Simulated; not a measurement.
# Sb3Au under changes of volume

One of the cells (28.094 Å³/atom); the others are scaled copies at fixed shape and fractional positions:

```
Au Sb
1.0
    -3.04000    3.04000    3.04000
     3.04000   -3.04000    3.04000
     3.04000    3.04000   -3.04000
Au Sb
1 3
Direct
  0.00000 0.00000 0.00000
  0.50000 0.50000 0.00000
  0.50000 0.00000 0.50000
  0.00000 0.50000 0.50000
```

```yaml
Program: an electronic-structure code
Functional: PBE
Potentials_or_basis: built-in PAW
Cutoff: "420 eV (not typed: the program's choice for these potentials)"
k_mesh: 6 × 6 × 6
Occupations: fermi-dirac, width 0.05 eV
Spin: no spin polarisation
```

```tsv
volume (Å³/atom)	energy over the lowest point (meV/atom)	pressure (GPa)
26.409	0.00	0.1
26.971	2.07	-1.2
27.533	8.53	-2.4
28.094	18.87	-3.4
28.656	?	?
29.218	49.16	-5.1
29.780	68.28	-5.8
```

What does the run at 28.656 Å³/atom give?

Energy over the lowest point 32.57 meV/atom; pressure -4.3 GPa.

Worked out: A Birch-Murnaghan fit of order 3 (a polynomial in V^(-2/3)) to the other rows has its minimum at 26.45 Å³/atom with B0 = V·E''(V) = 67 GPa and B' = 5.5. It gives 32.56 meV/atom at 28.656 Å³/atom, against the run's 32.57, and -dE/dV = -4.3 GPa, against -4.3.

Energies are extrapolated to zero smearing.

Run times: 7 timed runs behind this (PBE single point; inputs of 4 atoms) took 1.8 to 2.8 s of wall time each (median 2.2 s), on 2 threads of Arm Neoverse V2. Launch command: `dft run input.yaml --threads 2 --pin off --max-ram 5120MiB --backend cpu --events-out ev --progress --plain --runs-dir out`. The hosts were shared with other jobs. The program was a development build.
